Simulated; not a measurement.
# NbRh3: lattice vibrations and screening, part 2 of 3

This session takes NbRh3 and sets out to relax the cell, tighten the relaxation for response calculations, compute the phonons at Γ and, if it has a gap, its response to an electric field and read the electric field gradients at the nuclei.

DFT PBEsol, scalar-relativistic, plane waves, PAW. The steps go on from the part before.

## 4. Relaxing to 0.001 eV/Å, with the smearing for a metal

The response runs start from a cell at rest, found with their own mesh and filling of the bands.

The input, input.yaml:

```yaml
crystal:
  lattice:
    - [3.8452746506, 0.0, 0.0]
    - [0.0, 3.8452746506, 0.0]
    - [0.0, 0.0, 3.8452746506]
  atoms:
    - { symbol: Nb, position: [0.0, 0.0, 0.0] }
    - { symbol: Rh, position: [0.0, 0.5, 0.5] }
    - { symbol: Rh, position: [0.5, 0.0, 0.5] }
    - { symbol: Rh, position: [0.5, 0.5, 0.0] }
basis:
  ecutwfc: 420
kpoints:
  mp_grid: { grid: [12, 12, 12] }
hamiltonian:
  xc: pbesol
scf:
  occupations: { method: fermi_dirac, width: 0.15 }
output:
  forces: true
  stress: true
  eigenvalues: true
  write_density: true
  write_potential: true
  elf: true
  volumetric_format: npy
relax:
  adjacent_minimum: "off"
  f_tol: 0.001
  max_steps: 60
  cell: { stress_tol: 0.01 }
```

Started as:

```sh
> dft run input.yaml --threads 2 --pin off --max-ram 5120MiB --backend cpu --events-out ev --progress --plain --runs-dir out
```

The program printed:

```text
Warning: RAYON_NUM_THREADS=2 ignored (pool sized by the plan → 2); use --threads N
band count auto-derived: 40 (N_el = 64.0; filled up to band 32; 39 by the electrons, moments and atoms)
Engine: dft, x86_64-unknown-linux-gnu
Pseudopotentials: kind: paw
Pseudopotential: Nb, paw, valence charge 13, recommended cutoff 420 eV (normal), Nb.paw
Pseudopotential: Rh, paw, valence charge 17, recommended cutoff 420 eV (normal), Rh.paw
Functional definition: PBEsol
  exchange = pbesol_x
  correlation = pbesol_c
Crystal: 4 atoms, lattice volume = 56.857 Å³
Basis set: ecut = 420 eV, 1141 PW (Γ), exchange–correlation on 54×54×54 points (8 copies of the dense FFT grid, shifted against one another)
Bands: 40, of which v1, the nominal top of the filled ones, is band 32 counted from 1 (31 counted from 0)
Symmetry: 48 space group operations
Space group: Pm-3m (ITA 221), of the structure as read, at distance tolerance 3.8e-5 Å
k-points: 84 of 1728
Non-local potential: Nb, projectors of the file, l = 0: 3, l = 1: 2, l = 2: 2, l = 3: 1
Non-local potential: Rh, projectors of the file, l = 0: 3, l = 1: 2, l = 2: 2, l = 3: 1
PAW form: soft (Blöchl's): semilocal exchange-correlation on the pseudo side does not see the compensation charge
PAW frozen core: Nb, regenerated for the run's functional, and the local potential with it (the file was generated under x = pbe(κ = 0.804, μ = 0.2195149727645171), c = pbe(β = 0.06672455060314922))
PAW frozen core: Rh, regenerated for the run's functional, and the local potential with it (the file was generated under x = pbe(κ = 0.804, μ = 0.2195149727645171), c = pbe(β = 0.06672455060314922))
PAW one-centre angular grid: Nb, 590 points (default); XC on 64 Gauss nodes
PAW one-centre angular grid: Rh, 590 points (default); XC on 64 Gauss nodes
Initial density: superposition of atomic densities (neutral atoms: chi_scale 0, normalization atom), corrected by the library's trained network
Initial wavefunctions: pseudopotential atomic-orbital guess
Functional: x = pbesol(κ = 0.804, μ = 0.12345679012345678), c = pbesol(β = 0.046)
SCF iter   1: F=—  HF=-23513.973280 eV  |F-HF|=—  |Δ(HF+E_count)|=         —  Δρ=8.94e-3  dr2=4.44e-2  ethr=1.77e-3  ⟨swp⟩=5.5  Hψ=11373  notcnv=0
preconditioner: auto → Kerker (q_TF=auto, 2.783 Å⁻¹)  [metal: Δε(μ)=0.033 eV  Ē_g=6.127 eV  σ=0.150 eV  W_gap=0.05  n_scr=18 (ndim 8)  ℏωp=27.9 eV  f_vac=0.000  D(μ)=2.32/eV (n_scr^D=18)]
SCF iter   2: F=—  HF=-23513.968201 eV  |F-HF|=—  |Δ(HF+E_count)|=   5.08e-3  Δρ=3.87e-3  dr2=7.86e-3  ethr=6.94e-5  ⟨swp⟩=2.0  Hψ=4970  notcnv=0
SCF iter   3: F=—  HF=-23513.966275 eV  |F-HF|=—  |Δ(HF+E_count)|=   1.93e-3  Δρ=6.52e-4  dr2=7.95e-5  ethr=1.23e-5  ⟨swp⟩=2.0  Hψ=4492  notcnv=0
SCF iter   4: F=—  HF=-23513.966258 eV  |F-HF|=—  |Δ(HF+E_count)|=   1.68e-5  Δρ=1.01e-4  dr2=5.40e-6  ethr=1.24e-7  ⟨swp⟩=2.5  Hψ=5874  notcnv=0
SCF iter   5: F=—  HF=-23513.966257 eV  |F-HF|=—  |Δ(HF+E_count)|=   8.29e-7  Δρ=2.40e-5  dr2=3.07e-7  ethr=8.44e-9  ⟨swp⟩=1.7  Hψ=5134  notcnv=0
SCF iter   6: F=-23513.966257 eV  HF=-23513.966257 eV  |F-HF|=3.61e-9  |Δ(HF+E_count)|=   2.14e-8  Δρ=4.20e-6  dr2=9.90e-9  ethr=1.56e-10  ⟨swp⟩=7.1  Hψ=18727  notcnv=0
SCF 1 converged in 6 iterations: F = -23513.966257 eV  dr2 = 9.90e-9
relax step   1: F+E_penalty+E_count = -23513.96625701 eV  Δ(F+E_penalty+E_count) = +0.000e0 eV  max|allowed force component| = 4.211e-29 eV/Å  Δτ_max = 0.0000 Å  P = +0.407 GPa  Ω = 56.857 Å³  (6 SCF iters, dr2 threshold 1.00e-7 eV, accepted)
Crystal: 4 atoms, lattice volume = 57.044 Å³
Initial density: handed on by an earlier stage of this run
Initial wavefunctions: those handed on with the density
iter 1 solved again at ethr=7.95e-7 eV; its pass at ethr=3.10e-3 eV (dr2=5.09e-4 eV) is discarded
SCF iter   1: F=—  HF=-23513.966175 eV  |F-HF|=—  |Δ(HF+E_count)|=         —  Δρ=7.25e-4  dr2=5.43e-4  ethr=7.95e-7  ⟨swp⟩=2.8  Hψ=13305  notcnv=0
preconditioner: auto → Kerker (q_TF=auto, 2.781 Å⁻¹)  [metal: Δε(μ)=0.001 eV  Ē_g=6.101 eV  σ=0.150 eV  W_gap=0.00  n_scr=18 (ndim 8)  ℏωp=27.8 eV  f_vac=0.000  D(μ)=2.38/eV (n_scr^D=18)]
SCF iter   2: F=—  HF=-23513.966130 eV  |F-HF|=—  |Δ(HF+E_count)|=   4.51e-5  Δρ=3.57e-4  dr2=1.44e-4  ethr=7.95e-7  ⟨swp⟩=1.0  Hψ=3360  notcnv=0
SCF iter   3: F=—  HF=-23513.966100 eV  |F-HF|=—  |Δ(HF+E_count)|=   3.07e-5  Δρ=4.86e-5  dr2=2.20e-6  ethr=2.26e-7  ⟨swp⟩=1.0  Hψ=3362  notcnv=0
iter 4 did not close the SCF: its close was put off for the readings that it lacked (scf_convergence_deferred on its scf_iter line)
SCF iter   4: F=-23513.966099 eV  HF=-23513.966099 eV  |F-HF|=2.99e-8  |Δ(HF+E_count)|=   2.28e-7  Δρ=8.36e-6  dr2=5.16e-8  ethr=3.43e-9  ⟨swp⟩=2.2  Hψ=4620  notcnv=0
iter 5 did not close the SCF: its close was put off for the readings that it lacked (scf_convergence_deferred on its scf_iter line)
SCF iter   5: F=-23513.966099 eV  HF=-23513.966099 eV  |F-HF|=4.41e-9  |Δ(HF+E_count)|=   5.37e-9  Δρ=2.34e-6  dr2=5.59e-9  ethr=8.07e-11  ⟨swp⟩=2.4  Hψ=5854  notcnv=0
SCF iter   6: F=-23513.966099 eV  HF=-23513.966099 eV  |F-HF|=1.67e-10  |Δ(HF+E_count)|=  8.73e-10  Δρ=6.45e-7  dr2=2.45e-10  ethr=8.73e-12  ⟨swp⟩=4.8  Hψ=16671  notcnv=0
SCF 2 converged in 6 iterations: F = -23513.966099 eV  dr2 = 2.45e-10
relax step   2: F+E_penalty+E_count = -23513.96609930 eV  Δ(F+E_penalty+E_count) = +1.577e-4 eV  max|allowed force component| = 3.208e-29 eV/Å  Δτ_max = 0.0000 Å  P = -0.511 GPa  Ω = 57.044 Å³  energy of the carried Pulay correction = -9.547e-5 eV  (6 SCF iters, dr2 threshold 4.00e-7 eV, rejected (line search))
Crystal: 4 atoms, lattice volume = 56.940 Å³
iter 1 solved again at ethr=2.51e-7 eV; its pass at ethr=3.10e-3 eV (dr2=1.61e-4 eV) is discarded
SCF iter   1: F=—  HF=-23513.966349 eV  |F-HF|=—  |Δ(HF+E_count)|=         —  Δρ=4.04e-4  dr2=1.68e-4  ethr=2.51e-7  ⟨swp⟩=2.8  Hψ=13288  notcnv=0
preconditioner: auto → Kerker (q_TF=auto, 2.782 Å⁻¹)  [metal: Δε(μ)=0.006 eV  Ē_g=6.114 eV  σ=0.150 eV  W_gap=0.01  n_scr=18 (ndim 8)  ℏωp=27.8 eV  f_vac=0.000  D(μ)=2.37/eV (n_scr^D=18)]
SCF iter   2: F=—  HF=-23513.966338 eV  |F-HF|=—  |Δ(HF+E_count)|=   1.13e-5  Δρ=1.99e-4  dr2=4.47e-5  ethr=2.51e-7  ⟨swp⟩=1.0  Hψ=3360  notcnv=0
SCF iter   3: F=—  HF=-23513.966318 eV  |F-HF|=—  |Δ(HF+E_count)|=   2.04e-5  Δρ=2.74e-5  dr2=6.99e-7  ethr=6.99e-8  ⟨swp⟩=1.0  Hψ=3363  notcnv=0
SCF iter   4: F=—  HF=-23513.966319 eV  |F-HF|=—  |Δ(HF+E_count)|=   1.64e-6  Δρ=4.70e-6  dr2=1.62e-8  ethr=1.09e-9  ⟨swp⟩=2.3  Hψ=4630  notcnv=0
SCF iter   5: F=—  HF=-23513.966319 eV  |F-HF|=—  |Δ(HF+E_count)|=   1.80e-9  Δρ=1.33e-6  dr2=1.79e-9  ethr=2.53e-11  ⟨swp⟩=2.3  Hψ=5777  notcnv=0
SCF iter   6: F=—  HF=-23513.966319 eV  |F-HF|=—  |Δ(HF+E_count)|=  2.91e-10  Δρ=3.70e-7  dr2=8.33e-11  ethr=2.80e-12  ⟨swp⟩=1.8  Hψ=4049  notcnv=0
SCF iter   7: F=—  HF=-23513.966319 eV  |F-HF|=—  |Δ(HF+E_count)|=  1.46e-11  Δρ=5.64e-8  dr2=1.82e-12  ethr=1.00e-12  ⟨swp⟩=1.0  Hψ=3360  notcnv=0
SCF iter   8: F=-23513.966319 eV  HF=-23513.966319 eV  |F-HF|=0.00e0  |Δ(HF+E_count)|=  7.28e-12  Δρ=1.91e-8  dr2=2.80e-13  ethr=1.00e-12  ⟨swp⟩=4.5  Hψ=10986  notcnv=0
SCF 3 converged in 8 iterations: F = -23513.966319 eV  dr2 = 2.80e-13
relax step   3: F+E_penalty+E_count = -23513.96631931 eV  Δ(F+E_penalty+E_count) = -6.230e-5 eV  max|allowed force component| = 3.957e-29 eV/Å  Δτ_max = 0.0000 Å  P = -0.001 GPa  Ω = 56.940 Å³  energy of the carried Pulay correction = -4.229e-5 eV  (8 SCF iters, accepted)
Initial wavefunctions: pseudopotential atomic-orbital guess (no wavefunctions were taken with the density)
iter 1 solved again at ethr=1.04e-7 eV; its pass at ethr=3.10e-3 eV (dr2=6.63e-5 eV) is discarded
SCF iter   1: F=—  HF=-23513.966379 eV  |F-HF|=—  |Δ(HF+E_count)|=         —  Δρ=3.16e-6  dr2=9.92e-10  ethr=1.04e-7  ⟨swp⟩=3.0  Hψ=19273  notcnv=0
eigensolver tolerance schedule: the retry pair's looser diagonalisation over-reported the residual by 66819.80 of it (diagonalisation noise at an unbounded share of the residual, at the tolerance the schedule requests for it); recorded, not acted on — ethr = c·dr2/N_el stays at c = 1.0e-1
preconditioner: auto → Kerker (q_TF=auto, 2.782 Å⁻¹)  [metal: Δε(μ)=0.003 eV  Ē_g=6.115 eV  σ=0.150 eV  W_gap=0.00  n_scr=18 (ndim 8)  ℏωp=27.8 eV  f_vac=0.000  D(μ)=2.37/eV (n_scr^D=18)]
SCF iter   2: F=—  HF=-23513.966368 eV  |F-HF|=—  |Δ(HF+E_count)|=   1.12e-5  Δρ=1.29e-6  dr2=9.20e-11  ethr=1.55e-12  ⟨swp⟩=3.5  Hψ=9175  notcnv=0
SCF iter   3: F=—  HF=-23513.966368 eV  |F-HF|=—  |Δ(HF+E_count)|=  1.13e-10  Δρ=6.44e-7  dr2=2.56e-11  ethr=1.00e-12  ⟨swp⟩=1.0  Hψ=3360  notcnv=0
iter 4 did not close the SCF: its close was put off for the readings that it lacked (scf_convergence_deferred on its scf_iter line)
SCF iter   4: F=-23513.966368 eV  HF=-23513.966368 eV  |F-HF|=0.00e0  |Δ(HF+E_count)|=  4.37e-11  Δρ=4.52e-8  dr2=5.94e-13  ethr=1.00e-12  ⟨swp⟩=1.0  Hψ=3360  notcnv=0
iter 5 did not close the SCF: its close was put off for the readings that it lacked (scf_convergence_deferred on its scf_iter line)
SCF iter   5: F=-23513.966368 eV  HF=-23513.966368 eV  |F-HF|=1.09e-11  |Δ(HF+E_count)|=  7.28e-12  Δρ=2.25e-8  dr2=1.73e-13  ethr=1.00e-12  ⟨swp⟩=1.0  Hψ=3360  notcnv=0
iter 6 did not close the SCF: its close was put off for the readings that it lacked (scf_convergence_deferred on its scf_iter line)
SCF iter   6: F=-23513.966368 eV  HF=-23513.966368 eV  |F-HF|=3.64e-12  |Δ(HF+E_count)|=  1.09e-11  Δρ=4.76e-9  dr2=7.76e-15  ethr=1.00e-12  ⟨swp⟩=1.0  Hψ=3360  notcnv=0
iter 7 did not close the SCF: its close was put off for the readings that it lacked (scf_convergence_deferred on its scf_iter line)
SCF iter   7: F=-23513.966368 eV  HF=-23513.966368 eV  |F-HF|=0.00e0  |Δ(HF+E_count)|=  3.64e-12  Δρ=2.09e-9  dr2=1.33e-15  ethr=1.00e-12  ⟨swp⟩=1.0  Hψ=3360  notcnv=0
SCF iter   8: F=-23513.966368 eV  HF=-23513.966368 eV  |F-HF|=7.28e-12  |Δ(HF+E_count)|=  7.28e-12  Δρ=8.38e-10  dr2=1.66e-16  ethr=1.00e-12  ⟨swp⟩=2.0  Hψ=7813  notcnv=0
SCF 4 converged in 8 iterations: F = -23513.966368 eV  dr2 = 1.66e-16
relax step   4: F+E_penalty+E_count = -23513.96636765 eV  Δ(F+E_penalty+E_count) = -4.834e-5 eV  max|allowed force component| = 1.052e-29 eV/Å  Δτ_max = 0.0000 Å  P = -0.001 GPa  Ω = 56.940 Å³  stress off target by 1.17e-3 GPa  SCF on the basis re-selected at this cell (its energy is not comparable with the rows above)  (8 SCF iters)
basis re-selected at this cell: Δ(F+E_penalty+E_count) = -4.834e-5 eV, ΔP = +0.000 GPa vs the last step (what re-selecting the basis moved, of the pressure what is left beyond the Pulay correction that the steps carried, after the strain that the cell walked since its last selection, with what the two solves' SCF thresholds leave and, on support functions, any second-order correction that the steps lacked; it is no measure of the basis error at this ecutwfc). This SCF's stress stands 1.17e-3 GPa from its target on what of the cell is left free (relax.cell.stress_tol is 1.00e-2 GPa) and its largest allowed force component is 1.05e-29 eV/Å (relax.f_tol is 1.00e-3 eV/Å): within both
SCF converged after 8 iterations
Free energy (F): -23513.966368 eV
Harris-Foulkes:  -23513.966368 eV  (|F-HF|=7.28e-12)
Internal energy: -23513.784399 eV  (E = F + TS)
E sigma→0 (E₀):  -23513.875384 eV
Entropy (-TS):   -0.181968 eV (-45.492 meV/atom)
Fermi energy:    21.969586 eV
--- Per-component energies (eV) ---
  E_band       = -299.266355
  E_kinetic    = 2118.767741
  E_local      = -5480.623620  (includes V_loc(G=0)·N_el)
  E_nonlocal   = 1187.729211
  E_hartree    = 1924.159493
  E_xc         = -839.065595
  E_vxc        = -1050.025621  (∫ρ·V_xc dr)
  E_paw        = -13588.752382  (= ΣΔE_a)
  E_vpaw       = -923.435496  (= ΣTr[D̂ρ^β])
  E_aug_tail   = 0.002445  (compensation charges beyond the density's cutoff)
  E_ewald      = -8837.019002
  E_core_change = 1.017308  (= ΣΔE_core)
  E_smearing   = -0.181968  (= −TS)
  E_closure    = -0.000000  (closes the sum)
  Σ components = -23513.966368   (vs F -23513.966368, Δ=0.00e0)
--- Forces (eV/Å), atoms counted from 1 ---
  atom   1  Nb     0.00000000     0.00000000     0.00000000
  atom   2  Rh     0.00000000     0.00000000     0.00000000
  atom   3  Rh    -0.00000000     0.00000000     0.00000000
  atom   4  Rh    -0.00000000     0.00000000    -0.00000000
  max |Σ_I F_I| component: 2.97e-29 eV/Å
--- Stress (GPa, compression-positive) ---
       -0.001171      -0.000000       0.000000
        0.000000      -0.001171       0.000000
        0.000000       0.000000      -0.001171
  P = ⅓ Tr σ = -0.0012 GPa (-0.012 kbar)
--- Band table (eV; the first three rows and the last of 84) ---
  k-point 0: bands = ["-56.6047", "-56.5059", "-56.5059", "-33.2895", "-24.7038", "-24.7038", "-24.7038", "-24.4586", "-24.4586", "-24.4586", "-24.2395", "-24.2395", "-24.2395", "-9.3610", "-9.3610", "-9.3610", "14.2597", "15.7279", "15.7279", "16.0744", "16.3044", "16.3044", "16.3044", "19.3294", "19.3294", "19.3294", "21.4035", "21.4035", "22.4346", "22.9564", "22.9564", "22.9564", "24.7199", "24.7199", "25.4633", "25.4633", "25.4633", "25.8533", "25.8533", "25.8533"]
  k-point 1: bands = ["-56.6032", "-56.5073", "-56.5058", "-33.2896", "-24.6993", "-24.6993", "-24.6964", "-24.4599", "-24.4599", "-24.4590", "-24.2470", "-24.2427", "-24.2427", "-9.3669", "-9.3622", "-9.3622", "14.3572", "15.7930", "15.8001", "16.1334", "16.3447", "16.3706", "16.3706", "19.2641", "19.3752", "19.3752", "21.3319", "21.4182", "22.3600", "22.6524", "22.6524", "22.9567", "24.4510", "24.6431", "24.9348", "24.9348", "25.3087", "25.8443", "26.5829", "26.5829"]
  k-point 2: bands = ["-56.5988", "-56.5117", "-56.5058", "-33.2902", "-24.6865", "-24.6865", "-24.6748", "-24.4640", "-24.4640", "-24.4604", "-24.2688", "-24.2515", "-24.2515", "-9.3830", "-9.3656", "-9.3656", "14.6422", "15.9766", "16.0094", "16.3049", "16.4641", "16.5678", "16.5678", "19.0771", "19.5082", "19.5082", "21.1274", "21.4564", "21.9424", "21.9424", "22.1382", "22.9573", "23.7001", "24.3272", "24.3272", "24.4408", "24.9418", "25.8209", "27.6381", "27.6381"]
  k-point 83: bands = ["-56.5382", "-56.5382", "-56.5382", "-33.2843", "-24.7904", "-24.7031", "-24.7031", "-24.7031", "-24.3052", "-24.3052", "-24.3052", "-24.2213", "-24.2213", "-9.3924", "-9.3924", "-9.3924", "16.0518", "16.0518", "16.0518", "16.3123", "18.8426", "18.8426", "18.8426", "19.3629", "19.3629", "19.3629", "19.6426", "19.6426", "22.5173", "22.5173", "22.5173", "22.5988", "23.0999", "23.0999", "23.0999", "24.4750", "24.4750", "24.4750", "25.0136", "25.0136"]
--- Relaxed structure (3 steps of the walk, 2 accepted, 1 SCFs on fresh bases) ---
  F+E_penalty+E_count = -23513.96636765 eV   max|allowed force component| = 1.052e-29 eV/Å   (the final SCF, on the basis selected at the relaxed cell)
  cell:  # Å, volume = 56.9395 Å³
    - [3.8471397106107603, -3.209883240645393e-35, 0.0]
    - [-3.209883240645393e-35, 3.8471397106107603, 0.0]
    - [0.0, 0.0, 3.8471397106107603]
  atoms:
    - { symbol: Nb, position: [-1.8387122435222306e-47, 4.745063854250919e-49, 7.117595781376378e-49] }
    - { symbol: Rh, position: [-1.2692959608227837e-47, 0.5, 0.5] }
    - { symbol: Rh, position: [0.5, -1.4239153993016172e-48, 0.5] }
    - { symbol: Rh, position: [0.5, 0.5, -1.1862659635627294e-48] }
```

Run time: 69 s. Hardware: 2 threads of an x86-64 CPU, shared host; peak memory 0.49 GiB.

Step by step:

| step | E - E(step 1) (eV/cell) | largest force component (eV/Å) | pressure (GPa) | volume (Å³) |
| --- | --- | --- | --- | --- |
| 1 | 0.0000 | 0.0000 | 0.41 | 56.86 |
| 2 | 0.0002 | 0.0000 | -0.51 | 57.04 |
| 3 | -0.0001 | 0.0000 | 0.00 | 56.94 |
| 4 | -0.0001 | 0.0000 | 0.00 | 56.94 |

Step 1 is the start. Step 4 repeats the geometry before it on a plane-wave basis chosen anew for that cell, so its energy need not be comparable with the rows above. Step 2 was tried and not accepted.

|  | before | after | change |
| --- | --- | --- | --- |
| a (Å) | 3.845 | 3.847 | 0.0 % |
| b (Å) | 3.845 | 3.847 | 0.0 % |
| c (Å) | 3.845 | 3.847 | 0.0 % |
| volume (Å³/atom) | 14.21 | 14.23 | +0.1 % |
| shortest distance (Å) | 2.719 | 2.720 | 0.0 % |
| space group (0.01 Å) | Pm-3m | Pm-3m | same |

Forces and stress were held to the start's 48 operations: a distortion of lower symmetry was not tested.

Density in a lattice plane of the grid's cell (edges 3.85 and 3.85 Å, at 0.000 of the third edge), which holds Nb and Rh.

Ten even steps from '0' (0.19 e/Å³) to '9' (15.11 e/Å³):
```
333210000000000000001233
332210000000000000001223
221100000000000000000112
100000000000000000000000
000000000000000000000000
000000000001110000000000
000000000123332100000000
000000001345654310000000
000000012468886421000000
000000012479997421000000
000000012468886421000000
000000001345654310000000
000000000123332100000000
000000000001110000000000
000000000000000000000000
100000000000000000000000
221100000000000000000112
332210000000000000001223
333210000000000000001233
233210000000000000001233
```
Columns run along the first of these edges and rows up along the second, over one cell in 24 and 20 even steps from the bottom left corner. Atoms in the plane (fractional): Nb at (1.00, 0.00), Rh at (0.50, 0.50).

ELF in the same plane.

Ten even steps from '0' (0.05) to '9' (0.77):
```
357996211223332211269975
889985211223332211258998
999863112332223321136899
776432223322222332223467
222112333333333333321122
001123333456665433332110
111233335678887653333211
222332346899999864323322
233322357999999975322333
333322357999999975322333
233322357999999975322333
222332346899999864323322
111233335678887653333211
001123333456665433332110
222112333333333333321122
776432223322222332223467
999863112332223321136899
889985211223332211258998
357996211223332211269975
026996211123332111269962
```
Columns run along the first of these edges and rows up along the second, over one cell in 24 and 20 even steps from the bottom left corner. Atoms in the plane (fractional): Nb at (1.00, 0.00), Rh at (0.50, 0.50).

Both are smooth fields of the valence electrons: close to the nuclei they are not physical.

(Part 2 of 3 ends here.)
